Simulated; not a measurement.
Runs of the program on MnSe. The structure is cubic, space group Fm-3m (No. 225). The conventional cell has a = 5.469 Å, b = 5.469 Å, c = 5.469 Å, α = 90.00°, β = 90.00°, γ = 90.00°. Se (site symmetry m-3m) has 6 Mn at 2.73 Å as nearest neighbours. Mn (site symmetry m-3m) has 6 Se at 2.73 Å as nearest neighbours. The cell is a database's computed one.

```tsv
screening (1/Å)	gap on the mesh (eV)	pressure (GPa)	moment (μB)
0.15	(a)	1.2	5.00
0.4	0.61	1.6	5.00
0.1	1.33	1.2	5.00
0.6	(b)	1.7	4.99
0.3	0.79	1.4	5.00
0.2	1.02	1.3	5.00
```

Alike in all rows: task single point; level HSE06 form with a typed share of exact exchange; potentials or basis built-in PAW; spin collinear, ferromagnetic start; cell as given; k mesh 4 × 4 × 4; cutoff (eV) 420; smearing fermi-dirac 0.05 eV; the mesh is coarse, so values aren't converged.

Task: Fill in the values left out.

Result: (a) 1.16; (b) 0.32.

Caveats: all runs use coarse meshes; the magnetic or orbital state may not be the lowest; a cell with one magnetic atom can't hold antiferromagnetic order, which such compounds often take; the PAW data sets come from PBE, with cores solved anew for the run's functional, which leaves a small shift of forces and pressure; the thresholds are loose for stress.

A k mesh can miss the band edges, and the runs leave out spin-orbit coupling on Se.

Run times: 6 timed runs behind this (inputs of 2 atoms) took 27 to 33 s of wall time each (median 28 s), on 2 threads of Intel Xeon Platinum 8259CL (Skylake/Cascade Lake). Launch command: `dft run input.yaml --threads 2 --pin off --max-ram 5632MiB --backend cpu --events-out ev --progress --plain --runs-dir out`. The hosts were shared with other jobs. The program was a development build.
